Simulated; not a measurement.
**NbC: response to strain**

NbC is deformed so: zz strain of -3 %. What stress and forces result, by LAPW, PAW and all-electron datasets made for the crystal?

Computed with an electronic-structure code (DFT PBEsol, scalar-relativistic, unless a step's input says otherwise).

## Step 1: Starting point

The structure is cubic, space group Fm-3m (No. 225). Conventional cell: a = 4.400 Å, b = 4.400 Å, c = 4.400 Å, α = 90.00°, β = 90.00°, γ = 90.00°. Nb (site symmetry m-3m) is surrounded by 6 C at 2.20 Å. C (site symmetry m-3m) is surrounded by 6 Nb at 2.20 Å.

Structure file:

```
Nb C
1.0
     0.00000    2.20000    2.20000
     2.20000    0.00000    2.20000
     2.20000    2.20000    0.00000
Nb C
1 1
Direct
  0.00000 0.00000 0.00000
  0.50000 0.50000 0.50000
```

Atoms are numbered in the order of the input: Nb1, C2.

## Step 2: After the deformation

Space group Fm-3m before, I4/mmm after.

## Step 3: LAPW, all electrons

input.yaml reads:

```yaml
crystal:
  lattice:
    - [0.0, 2.2, 2.134]
    - [2.2, 0.0, 2.134]
    - [2.2, 2.2, 0.0]
  atoms:
    - { symbol: Nb, position: [0.0, 0.0, 0.0] }
    - { symbol: C, position: [0.5, 0.5, 0.5] }
kpoints:
  mp_grid: { grid: [14, 14, 14] }
  band_path:
    path:
      - [0.0, 0.0, 0.0]
      - [0.0, 0.5, 0.5]
      - [0.25, 0.75, 0.5]
      - [0.0, 0.5, 0.0]
      - [0.0, 0.0, 0.0]
      - [0.5, 0.5, 0.0]
      - [0.3828515251, 0.6171484749, 0.0]
      - [-0.3828515251, 0.3828515251, 0.0]
      - [0.0, 0.0, 0.0]
    npoints: 5
scf:
  occupations: { method: fermi_dirac, width: 0.08 }
hamiltonian:
  xc: pbesol
  pseudopotentials: { kind: all_electron, lapw: { basis_error: 0.00025 } }
output:
  forces: true
  stress: true
  eigenvalues: true
```

The run is started by

```console
$ dft run input.yaml --threads 1 --pin off --max-ram 3072MiB --backend cpu --events-out ev --progress --plain --runs-dir out
```

## Step 4: Frozen-core PAW

input.yaml reads:

```yaml
crystal:
  lattice:
    - [0.0, 2.2, 2.134]
    - [2.2, 0.0, 2.134]
    - [2.2, 2.2, 0.0]
  atoms:
    - { symbol: Nb, position: [0.0, 0.0, 0.0] }
    - { symbol: C, position: [0.5, 0.5, 0.5] }
kpoints:
  mp_grid: { grid: [14, 14, 14] }
scf:
  occupations: { method: fermi_dirac, width: 0.08 }
hamiltonian:
  xc: pbesol
  pseudopotentials: { kind: paw }
output:
  forces: true
  stress: true
  eigenvalues: true
  efg: { contact_densities: true }
```

## Step 5: Datasets made for this crystal

input.yaml, as its differences from that of step 4:

```diff
@@ -14,3 +14,3 @@
   xc: pbesol
-  pseudopotentials: { kind: paw }
+  pseudopotentials: { kind: all_electron, datasets: crystal }
 output:
```

(Steps that only read results are left out.)

Before running it: what results should come out? Wanted: pressure; largest shear or deviatoric stress.

The runs gave:

```
                                 quantity                                              value
                                 pressure  LAPW 24.22, PAW 24.28, crystal datasets 24.22 GPa
largest shear or deviatoric stress (LAPW)                                          16.38 GPa
```

**Reading.** The largest part of the stress beyond the pressure is 16.38 GPa in size, in the zz component; the atoms are carried along and not relaxed. No run of the undeformed cell stands beside it, so the pressure holds what the given cell had before the change. PAW: stress within 0.07 GPa of LAPW. Crystal datasets: stress within 0.01 GPa of LAPW.

Timing: 3 timed runs behind this (inputs of 2 atoms) took 4.7 to 44 s of wall time each, on one thread of Intel Xeon Platinum 8488C (Sapphire Rapids). The hosts were shared, and the program was a development build.
